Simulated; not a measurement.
WN2 (P6_3/mmc) under strain

WN2 (P6_3/mmc) from a database of computed structures, relaxed with r2SCAN. The symmetry is P6_3/mmc (No. 194, hexagonal); a = 2.916 Å, c = 7.747 Å in the conventional setting, 9.51 Å³ an atom. W is surrounded by 6 N at 2.09 Å and 6 W at 2.92 Å; N is surrounded by 1 N at 1.40 Å and 3 W at 2.09 Å.

The axes x, y and z are those of this cell:
```
W N
1.0
     2.91597    0.00000    0.00000
    -1.45799    2.52530    0.00000
     0.00000    0.00000    7.74671
W N
2 4
Cartesian
  0.0000 1.6835 5.8100
  1.4580 0.8418 1.9367
  0.0000 0.0000 7.0457
  0.0000 0.0000 0.7010
  0.0000 0.0000 3.1724
  0.0000 0.0000 4.5743
```

Unstrained: PBE gives an indirect gap of 1.275 eV, from H to Γ–K (0.80 of the way from Γ); the least direct gap is 1.731 eV at H. r2SCAN gives an indirect gap of 1.411 eV, from H to Γ–K (0.80 of the way from Γ); the least direct gap is 1.807 eV at H. With HSE06 the valence top lies at H and the conduction bottom at Γ–K (0.80 of the way from Γ), 1.911 eV higher; the smallest vertical gap, at H, is 2.191 eV. Meshes: PBE 12×12×4, r2SCAN 12×12×4, HSE06 6×6×2. Strains are changes of length per length. After each strain the atoms were relaxed again with r2SCAN in this cell and within any symmetry left, so distortions that break it or need a larger cell weren't tested; points keep the names that they have in the unstrained zone. Calculated for a static, non-magnetic cell.

Changes of the least gap in eV (an overlap counts as a negative gap):

| strain | volume change (%) | space group | PBE | r2SCAN | HSE06 | energy rise, r2SCAN (meV/atom) |
| --- | --- | --- | --- | --- | --- | --- |
| epitaxial -1.35 % in the xy plane, free normal strain +0.56 % | -2.1 | P6_3/mmc | -0.061 | -0.053 | -0.040 | 8.1 |
| isotropic +3.83 % on every length | +11.9 | P6_3/mmc | -0.353 | -0.356 | -0.390 | 133.5 |
| uniaxial -2.59 % along y | -2.6 | Cmcm | -0.016 | -0.010 | +0.006 | 12.8 |

Epitaxial -1.35 % in the xy plane, free normal strain +0.56 %. HSE06: the gap goes from 1.911 to 1.871 eV (-0.040 eV). Stress change with r2SCAN, compression positive: xx +10.33, yy +10.33, zz -0.03 GPa.

Isotropic +3.83 % on every length. HSE06: the gap goes from 1.911 to 1.521 eV (-0.390 eV). Stress change with r2SCAN, compression positive: xx -29.80, yy -29.80, zz -42.38 GPa. For HSE06, dE_g/d ln V = -3.5 eV over this step.

Uniaxial -2.59 % along y, other directions held. HSE06: the gap goes from 1.911 to 1.917 eV (+0.006 eV); the edges go from H → Γ–K (0.80) to (0.341, 0.328, 0.492) → (0.271, 0.263, 0). Stress change with r2SCAN, compression positive: xx +5.68, yy +17.12, zz +5.78 GPa.

No spin-orbit coupling is included; it can move band edges with weight on the heavy atoms by tenths of an eV.

Where an edge lies off the special points, it is a point of the mesh or the k point where a search put PBE's edge or least direct gap, reused for the other functionals, whose own edges may lie a little apart.

Coordinates of k points refer to the reciprocal vectors of the primitive cell of the runs.

The meshes of the hybrids are coarse, so their gaps aren't converged to the digits shown.

Wall times with 6 atoms in the input: PBE single point (4 runs), 2.2 to 4.1 s each; r2SCAN single point (4 runs), 4.5 to 11 s each; HSE06 single point (4 runs), 30 to 45 s each. They ran on 4 threads of Arm Neoverse V1. Launch command: `dft run input.yaml --threads 4 --pin off --max-ram 4608MiB --backend cpu --events-out ev --progress --plain --runs-dir out`. This isn't a like-for-like benchmark. The hosts were shared, and the program was a development build.
